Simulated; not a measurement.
# Bands of BeBr2

```
Be Br
1.0
    -2.78450    5.20250    2.77150
     2.78450   -5.20250    2.77150
     2.78450    5.20250   -2.77150
Be Br
2 4
Cartesian
  0.0000 0.0000 1.3858
  0.0000 0.0000 4.1573
  1.1929 1.1967 0.0000
  1.5916 4.0058 2.7715
  1.1929 -1.1967 2.7715
  1.5916 6.3992 0.0000
```

Atoms are numbered in the order listed.

The conventional cell has a = 5.569 Å, b = 10.405 Å, c = 5.543 Å, α = 90.00°, β = 90.00°, γ = 90.00°. Around Be (atom 1) lie 4 Br at 2.19 Å. Br (atom 3) has 2 Be at 2.19 Å as nearest neighbours.

The cell is COD entry 1526850, as deposited and not checked against the literature; nothing was relaxed.

The calculation used an electronic-structure code, DFT, PBE, all-electron LAPW, scalar-relativistic.

Settings: a Γ-centred 5×6×5 k mesh, Fermi–Dirac smearing of 0.02 eV, basis error target 1 meV/atom, no spin polarisation; this mesh doesn't keep the crystal's whole symmetry, which leaves small spurious terms.

Points in fractions of the reciprocal vectors of this cell: Γ (0, 0, 0), X (0.5, -0.5, 0.5), F0 (0.322, -0.322, 0.678), Σ0 (-0.322, 0.322, 0.322), Λ0 (0.321, 0.321, -0.321), G0 (0.679, -0.321, 0.321). The path joins them by straight lines in the order Γ–X–F0–Σ0–Γ–Λ0–G0–X–Γ; legs that retrace an earlier one aren't tabulated. Energies are in eV from the top of the valence band.

List the levels at Γ between -8 and 6 eV.

-4.02, -3.63, -3.36, -2.50, -2.14, -2.02, -1.85, -1.67, -0.52, -0.43, -0.20, -0.17, 5.34, 5.44.

List the levels at Λ0 between -8 and 6 eV.

-3.91, -3.74, -2.86, -2.74, -2.55, -1.72, -1.37, -1.29, -0.95, -0.74, -0.45, -0.30, 5.80.

List the levels at G0 between -8 and 6 eV.

-3.91, -3.74, -2.86, -2.74, -2.55, -1.72, -1.37, -1.29, -0.95, -0.74, -0.45, -0.30, 5.80.

What is the band gap?

5.34 eV, indirect from the line Σ0 (-0.322, 0.322, 0.322)–Γ to Γ.

Kohn–Sham gaps of semilocal functionals usually fall short of measured ones.

Cost: the run behind this (6 atoms in its input) took 2.1 min on 2 threads (processor not recorded). The program was a development build.
